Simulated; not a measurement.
**Equilibrium volume of LaMg by functional**

```cif
data_structure
_symmetry_space_group_name_H-M 'Pm-3m'
_symmetry_Int_Tables_number 221
_cell_length_a 3.9650
_cell_length_b 3.9650
_cell_length_c 3.9650
_cell_angle_alpha 90.000
_cell_angle_beta 90.000
_cell_angle_gamma 90.000
_cell_volume 62.33
loop_
_atom_site_label
_atom_site_type_symbol
_atom_site_symmetry_multiplicity
_atom_site_Wyckoff_symbol
_atom_site_fract_x
_atom_site_fract_y
_atom_site_fract_z
_atom_site_occupancy
La1 La 1 b 0.50000 0.50000 0.50000 1
Mg1 Mg 1 a 0.00000 0.00000 0.00000 1
```

The runs use the primitive cell with vectors (3.965, 0.000, 0.000), (0.000, 3.965, 0.000), (0.000, 0.000, 3.965) Å, to which the k mesh refers.

The structure is cubic, space group Pm-3m (No. 221). Conventional cell: a = 3.965 Å, b = 3.965 Å, c = 3.965 Å, α = 90.00°, β = 90.00°, γ = 90.00°. Around La (site symmetry m-3m) lie 8 Mg at 3.43 Å. Mg (site symmetry m-3m) is surrounded by 8 La at 3.43 Å.

The cell is COD entry 9008820, as deposited and not checked against the literature; nothing was relaxed.

No spin–orbit coupling, which matters for the heavy atoms here.

All-electron LAPW, scalar-relativistic.

Sampling and basis: a Γ-centred 10×10×10 k mesh, Fermi–Dirac smearing of 0.08 eV, basis error target 0.25 meV/atom, no spin polarisation.

With PBE, a Birch–Murnaghan fit over five volumes gives V0 = 31.24 Å³/atom, B0 = 33.8 GPa and B0′ = 3.54. At the listed cell (31.17 Å³/atom) the functionals give these pressures:

| functional | P (GPa) |
| --- | --- |
| PBE | 0.07 |
| LDA | -2.71 |
| PBEsol | -1.41 |
| r²SCAN | 0.41 |

(1) Taking the stiffness at this cell, B = B0 + B0′P = 34.1 GPa, to hold for all functionals, estimate each one's zero-pressure volume for this shape.

(2) A second LDA run at V/V(cell) = 1.04 gives -3.76 GPa. Use both LDA points to improve its estimate.

(3) A second r²SCAN run at V/V(cell) = 0.96 gives 1.95 GPa. Use both r²SCAN points to improve its estimate.

## Answers

(1) Murnaghan's form from the cell, V0 = V (1 − B0′P/B)^(−1/B0′), gives LDA 29.06, PBEsol 29.98, r²SCAN 31.56 Å³/atom, against 31.24 for PBE; in length, LDA -2.4 %, PBEsol -1.4 %, r²SCAN +0.3 % from PBE. Each functional's own stiffness differs, by 20 to 30 % at times, and the shifts of volume are uncertain by as much.

(2) The mean modulus over that step is −ΔP/Δln V = 27 GPa. A Murnaghan curve with the same B0′ through both points has B0 = 38 GPa and V0 = 28.73 Å³/atom, which replaces the first estimate of 29.06.

(3) The mean modulus over that step is −ΔP/Δln V = 38 GPa. A Murnaghan curve with the same B0′ through both points has B0 = 33 GPa and V0 = 31.55 Å³/atom, which confirms the first estimate of 31.56.

Timing: 10 timed runs behind this (inputs of 2 atoms) took 9.2 to 16 s of wall time each (median 11 s), on one thread of AMD EPYC 7B13 (Zen 3), where recorded. Some hosts were shared with other jobs. The program was a development build.
